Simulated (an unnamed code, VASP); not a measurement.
# Cross-check of GaSb between VASP and the unnamed code, part 2 of 2

One calculation is typed for both programs; each brings its own data sets. How far apart do they land? The cell is taken from a series of runs on this material, whose earlier steps may have relaxed, scaled, displaced or heated it; both programs get it as it stands.

VASP 6.6.1 and the unnamed code.

So far: The starting structure; VASP: zone-centre phonons, LDA.

## 3. The unnamed code: zone-centre phonons, LDA

Level of this step: the unnamed code beside VASP: Kohn-Sham DFT, plane waves, LDA (unnamed code).

The unnamed code runs on its PAW soft_1 files.

The same cell, functional (in two slightly different forms), mesh and smearing now go to the unnamed code, which takes its cutoff from its data sets.

The input, input.yaml:

```yaml
crystal:
  lattice:
    - [0.0310692272, 3.0537842319, 2.9974012153]
    - [3.0537842319, 0.0310692272, 2.9974012153]
    - [3.0848534591, 3.0848534591, 0.0]
  atoms:
    - { symbol: Ga, position: [-0.0015238151, -0.0015238151, 0.0015238151] }
    - { symbol: Sb, position: [0.7515238151, 0.7515238151, 0.7484761849] }
kpoints:
  mp_grid: { grid: [12, 12, 12] }
hamiltonian:
  xc: lda
  pseudopotentials: { kind: paw, paw: { folder: soft_1 }, xc_functional: pbe }
scf:
  occupations: { method: methfessel_paxton, width: 0.2 }
output:
  eigenvalues: true
phonons:
  method: dfpt
```

On the command line:

```bash
$ dft run input.yaml --threads 4 --pin off --max-ram 10240MiB --backend cpu --events-out ev --progress --plain --runs-dir out
```

Numbers of over 12 decimals in the logs are rounded to 6 here.

The log of the run:

```text
zone centre: on kpoints.mp_grid the ground state, and the responses unless they are solved on pairs of k-points, stand on 476 of the mesh's 1728 k-points, reduced under 2 symmetry operations, with k and −k counted as one. Each operation leaves every solved displacement unchanged or reverses it
Engine: dft, x86_64-unknown-linux-gnu
Pseudopotentials: kind: paw
Pseudopotential: Ga, paw, valence charge 13, recommended cutoff 420 eV (normal), soft_1/Ga.paw
Pseudopotential: Sb, paw, valence charge 15, recommended cutoff 420 eV (normal), soft_1/Sb.paw
Functional definition: SPW92
  exchange = slater_x
  correlation = pw_c
Crystal: 2 atoms, lattice volume = 55.899 Å³
Basis set: ecut = 420 eV, 1079 PW (Γ), exchange–correlation on 60×60×60 points (8 copies of the dense FFT grid, shifted against one another)
Bands: 18, of which v1, the nominal top of the filled ones, is band 14 counted from 1 (13 counted from 0)
Symmetry: 4 space group operations
k-points: 476 of 1728 (irreducible under 2 space group operations, time reversal used)
Non-local potential: Ga, projectors of the file, l = 0: 2, l = 1: 2, l = 2: 3, l = 3: 1
Non-local potential: Sb, projectors of the file, l = 0: 2, l = 1: 2, l = 2: 2, l = 3: 1
PAW form: soft (Blöchl's): semilocal exchange-correlation on the pseudo side does not see the compensation charge
PAW frozen core: Ga, regenerated for the run's functional, and the local potential with it (the file was generated under x = pbe(κ = 0.804, μ = 0.219515), c = pbe(β = 0.066725))
PAW frozen core: Sb, regenerated for the run's functional, and the local potential with it (the file was generated under x = pbe(κ = 0.804, μ = 0.219515), c = pbe(β = 0.066725))
PAW one-centre angular grid: Ga, 590 points (default); XC on 64 Gauss nodes
PAW one-centre angular grid: Sb, 590 points (default); XC on 64 Gauss nodes
Initial density: superposition of atomic densities (chi_scale 0.1, normalization cell, long waves kept (reshape's long-wave potential 0.00 eV rms))
Initial wavefunctions: pseudopotential atomic-orbital guess
Functional: x = slater, c = lda
SCF iter   1: F=—  HF=-10043.244896 eV  |F-HF|=—  |Δ(HF+E_count)|=         —  Δρ=3.12e-2  dr2=4.50e-1  ethr=3.10e-3  ⟨swp⟩=5.5  Hψ=43848  notcnv=0
preconditioner: auto → Kerker (q_TF=auto, 2.431 Å⁻¹)  [metal: Δε(μ)=0.061 eV  Ē_g=14.915 eV  σ=0.200 eV  W_gap=0.26  n_scr=14 (ndim 8)  ℏωp=21.1 eV  f_vac=0.004  D(μ)=0.04/eV (n_scr^D=0)]
SCF iter   2: F=—  HF=-10043.178037 eV  |F-HF|=—  |Δ(HF+E_count)|=   6.69e-2  S|Δr|=    0.00e0  Δρ=1.98e-2  dr2=2.11e-1  ethr=1.61e-3  ⟨swp⟩=1.0  Hψ=12391  notcnv=0
SCF iter   3: F=—  HF=-10043.118273 eV  |F-HF|=—  |Δ(HF+E_count)|=   5.98e-2  S|Δr|=    0.00e0  Δρ=3.54e-3  dr2=1.54e-2  ethr=7.54e-4  ⟨swp⟩=2.3  Hψ=10355  notcnv=0
SCF iter   4: F=—  HF=-10043.116699 eV  |F-HF|=—  |Δ(HF+E_count)|=   1.57e-3  S|Δr|=    0.00e0  Δρ=1.71e-3  dr2=3.65e-3  ethr=5.50e-5  ⟨swp⟩=2.0  Hψ=11517  notcnv=0
SCF iter   5: F=—  HF=-10043.117149 eV  |F-HF|=—  |Δ(HF+E_count)|=   4.51e-4  S|Δr|=    0.00e0  Δρ=1.70e-3  dr2=1.16e-3  ethr=1.30e-5  ⟨swp⟩=2.0  Hψ=12853  notcnv=0
SCF iter   6: F=—  HF=-10043.116008 eV  |F-HF|=—  |Δ(HF+E_count)|=   1.14e-3  S|Δr|=    0.00e0  Δρ=2.96e-4  dr2=2.85e-5  ethr=4.15e-6  ⟨swp⟩=2.0  Hψ=12816  notcnv=0
SCF iter   7: F=—  HF=-10043.116072 eV  |F-HF|=—  |Δ(HF+E_count)|=   6.39e-5  S|Δr|=    0.00e0  Δρ=9.92e-5  dr2=4.00e-6  ethr=1.02e-7  ⟨swp⟩=2.0  Hψ=12857  notcnv=0
SCF iter   8: F=—  HF=-10043.116073 eV  |F-HF|=—  |Δ(HF+E_count)|=   1.01e-6  S|Δr|=    0.00e0  Δρ=1.85e-5  dr2=1.14e-7  ethr=1.43e-8  ⟨swp⟩=3.0  Hψ=15716  notcnv=0
SCF iter   9: F=—  HF=-10043.116074 eV  |F-HF|=—  |Δ(HF+E_count)|=   1.13e-6  S|Δr|=    0.00e0  Δρ=5.36e-6  dr2=2.19e-8  ethr=4.06e-10  ⟨swp⟩=2.0  Hψ=12738  notcnv=0
SCF iter  10: F=—  HF=-10043.116074 eV  |F-HF|=—  |Δ(HF+E_count)|=   1.43e-8  S|Δr|=    0.00e0  Δρ=1.44e-6  dr2=2.53e-9  ethr=7.80e-11  ⟨swp⟩=2.8  Hψ=14243  notcnv=0
SCF iter  11: F=—  HF=-10043.116074 eV  |F-HF|=—  |Δ(HF+E_count)|=  4.55e-10  S|Δr|=    0.00e0  Δρ=4.58e-7  dr2=2.25e-10  ethr=9.05e-12  ⟨swp⟩=2.5  Hψ=11936  notcnv=0
SCF iter  12: F=-10043.116074 eV  HF=-10043.116074 eV  |F-HF|=1.82e-12  |Δ(HF+E_count)|=  6.55e-11  S|Δr|=    0.00e0  Δρ=1.07e-7  dr2=7.54e-12  ethr=1.00e-12  ⟨swp⟩=5.1  Hψ=43565  notcnv=0
SCF 1 converged in 12 iterations: F = -10043.116074 eV  dr2 = 7.54e-12
  greatest PAW one-centre occupation: 0.996 electrons in one spin orbital (limit 2), on the Sb atom at site 1 (counted from 0), in its partial waves of l = 2
DFPT response loops at Γ: preconditioner auto → Kerker (q_TF=auto, 2.431 Å⁻¹) (partly filled bands, converged f_vac=0.072); β = 1.00, the filter's whole step (`scf.mixing.beta` (0.50) is not read by the response loops under this deck's `scf.mixing.preconditioner`; to damp them name `kerker` or `kerker_dos`, under which they read `scf.mixing.beta`, and type it under 1.00, their step now; both keys bind the ground state too); Broyden in place of MSR1
SCF converged after 12 iterations
Stability not checked: this state was not tested for a lower state beside it, because cold or Methfessel-Paxton smearing, or corrected tetrahedra, fill the levels in a way that the test cannot read (fill_not_monotonic; see scf.lower_state_search)
Free energy (F): -10043.116074 eV
Harris-Foulkes:  -10043.116074 eV  (|F-HF|=1.82e-12)
Internal energy: -10043.116475 eV  (E = F + TS)
E sigma→0 (E₀):  -10043.116174 eV
Entropy (-TS):   0.000401 eV (0.201 meV/atom)
Fermi energy:    7.881512 eV
Step filling:    the computed levels leave a gap of 0.0495 eV = 0.2 smearing widths at the electron count; against every level under it full and every level over it empty, smearing changes F+E_penalty+E_count by +0.188 meV and its σ→0 estimate by +0.087 meV
--- Per-component energies (eV) ---
  E_band       = -259.921818
  E_kinetic    = 277.508447
  E_local      = -3355.867355  (includes V_loc(G=0)·N_el)
  E_nonlocal   = 302.885841
  E_hartree    = 1716.943097
  E_xc         = -161.438464
  E_vxc        = -147.504918  (∫ρ·V_xc dr)
  E_paw        = -6311.413745  (= ΣΔE_a)
  E_vpaw       = -770.829869  (= ΣTr[D̂ρ^β])
  E_aug_tail   = -0.000095  (compensation charges beyond the density's cutoff)
  E_ewald      = -2514.021492
  E_core_change = 2.287292  (= ΣΔE_core)
  E_smearing   = 0.000401  (= −TS)
  E_closure    = 0.000000  (closes the sum)
  Σ components = -10043.116074   (vs F -10043.116074, Δ=0.00e0)
--- Band table (eV; the first three rows and the last of 476) ---
  k-point 0: bands = [... 10 lower, -3.8891, 7.7013, 7.7708, 7.8566, 7.9061, 10.5210, 10.5597, 10.6897]
  k-point 1: bands = [... 10 lower, -3.8169, 6.4098, 7.7040, 7.7263, 8.7105, 10.6803, 10.8255, 10.8578]
  k-point 2: bands = [... 10 lower, -3.6049, 4.9868, 7.4317, 7.4341, 8.8444, 11.0682, 11.2182, 11.7506]
  k-point 475: bands = [... 10 lower, -1.3252, 0.9243, 4.9825, 5.1972, 8.4855, 8.9249, 16.5600, 16.6762]
--- Phonons (Γ-DFPT): 4 representative perturbations + reference, on 476 of 1728 k-points (Σ response iterations 12) ---
  k mesh reduced under 2 symmetry operations, with k and −k counted as one. Each operation leaves every solved displacement unchanged or reverses it
  ASR residual: 4.160e-5 → 0.000e0 eV/Å²; symmetrization residual: 3.816e-6 eV/Å²
  ASR residual per site (eV/Å²): 4.14e-5 4.16e-5
  Γ frequencies (cm⁻¹): 0.00 0.00 0.00 219.00 221.37 222.50
  non-analytic LO–TO correction: not included (Born effective charges unavailable; polar crystals: no LO–TO splitting at Γ)
```

Run time: 2.7 min. Hardware: 4 threads of Intel Xeon at 2.50GHz (Skylake/Cascade Lake), shared host; peak memory 1.6 GiB.

Reading the cycles: dr2 is the Hartree energy of the density residual (eV), the measure of convergence; HF is the Harris–Foulkes estimate of the energy, which meets the free energy F at convergence.

## 4. Side by side

Known differences besides the potentials themselves: the two LDA forms differ slightly; the data sets hold 28 valence electrons in the unnamed code (on its PAW soft_1 files) and 18 in VASP; the cutoff is 420 eV in the unnamed code and 500 eV in VASP; VASP's log shows a relativistic correction to its local exchange, the unnamed code's none. Total energies have different zeros and are not compared.

The two programs side by side:

```tsv
quantity	unnamed code	VASP	difference
optical mode 1 (cm⁻¹)	219.0	220.9	-0.87 %
optical mode 2 (cm⁻¹)	221.4	223.3	-0.85 %
optical mode 3 (cm⁻¹)	222.5	224.9	-1.07 %
```

Modes are paired by rising frequency, not by their patterns, so a pair may set unlike modes beside each other; they are those without the splitting of longitudinal modes.

## 5. What came out

```json
{
 "r.m.s. difference of the optical zone-centre modes, each program's sorted by frequency (zone-centre phonons, LDA)": "2.1 cm⁻¹",
 "difference in optical mode 3 (zone-centre phonons, LDA)": "-1.1 %"
}
```

The r.m.s. difference of the optical zone-centre modes, each program's sorted by frequency is 2.1 cm⁻¹ (zone-centre phonons, LDA). The data sets hold unlike numbers of valence electrons (28 in the unnamed code and 18 in VASP), so part of the differences may come from the potentials. Among the rows given in per cent, the largest difference of the zone-centre phonons, LDA pair is in optical mode 3, -1.1 %. Such differences can come from data sets, numerical settings and the points named under the comparisons, not from the functional's error against experiment.

[Lines on the potential files, build, host, timing and source positions are cut from VASP's logs without a mark.]

[Logs are printed without paths, hosts, clocks, repeated set-up lines and the standing remarks that a program may print on its own settings, such as how far it seeks lower states.]

[Hosts, paths, dates, database ids (printed as entryN), source tags and the programs' standing remarks are cut or masked in the printed files.]

[VASP runs that did not converge can be left out without a line of their own.]
